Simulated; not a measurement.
# Y: pressure against volume scale

Results calculated with an electronic-structure code, not measured. Periodic Kohn-Sham DFT of a crystal at fixed atoms, scaled to volume_scale times the given cell; pressure positive in compression, energy less spherical unpolarised free atoms, largest_vzz the field gradient of largest size among the nuclei.

The cell before it is scaled or strained (space group Fm-3m, No. 225):
```
cell vectors (Å)
   0.0000     2.4850     2.4850
   2.4850     0.0000     2.4850
   2.4850     2.4850     0.0000
atoms (fractions of the cell vectors)
Y   0.00000  0.00000  0.00000
```

Settings of every row: method frozen-core PAW; functional PBE; relativity scalar; k mesh 13x13x13; filling fermi-dirac; smearing width 0.05 eV; wave cutoff 420 eV; paw set soft_2.

Atom start moment: 0 on all atoms.

| row | volume scale | V (Å³/atom) | pressure (GPa) |
| --- | --- | --- | --- |
| 1 | 0.9405 | 28.865 | 5.56 |
| 2 | 0.97 | 29.77 | ? |
| 3 | 1 | 30.691 | 2.402 |
| 4 | 1.03 | 31.612 | 1.074 |
| 5 | 1.06 | 32.532 | -0.103 |

Question: what pressure should row 2 give?

Worked fit of pressure. Take u = (V_r/V)^(2/3) − 1 with V_r = 31.151 Å³ an atom, which is twice the finite (Eulerian) strain; such expansions in the strain, on which the Birch-Murnaghan equation of state is built, carry the rest volume and the bulk modulus. The shown rows have u = 0.05212, 0.00997, -0.00975, -0.0285. Least squares give pressure = 1.7187 + 67.371 × u + 121.43 × u² GPa; a straight line predicts inner rows, each left out in turn, worse (root mean square 0.12 against 0.0013 GPa). The rows lie off it by 0.000, 0.000, 0.001, 0.000. The pressure vanishes at u = -0.0268, or V = 32.45 Å³ an atom, and there the bulk modulus at fixed shape and fractions is B = −V dP/dV = (2/3)(1 + u) dP/du = 39.5 GPa. The withheld row has u = 0.03069, so the fit gives 1.7187 + 67.371 × (0.03069) + 121.43 × (0.03069)² = 3.901 GPa.

The calculation gave 3.899 GPa. The fit lies 0.002 GPa (0.035 % of the column's range) above it; its largest miss of a shown row is 0.001 GPa.

Time and hardware: 5 timed runs behind this took 1.7 to 7.2 s of wall time each (median 1.9 s), on one thread (processor not recorded). The program was a development build.
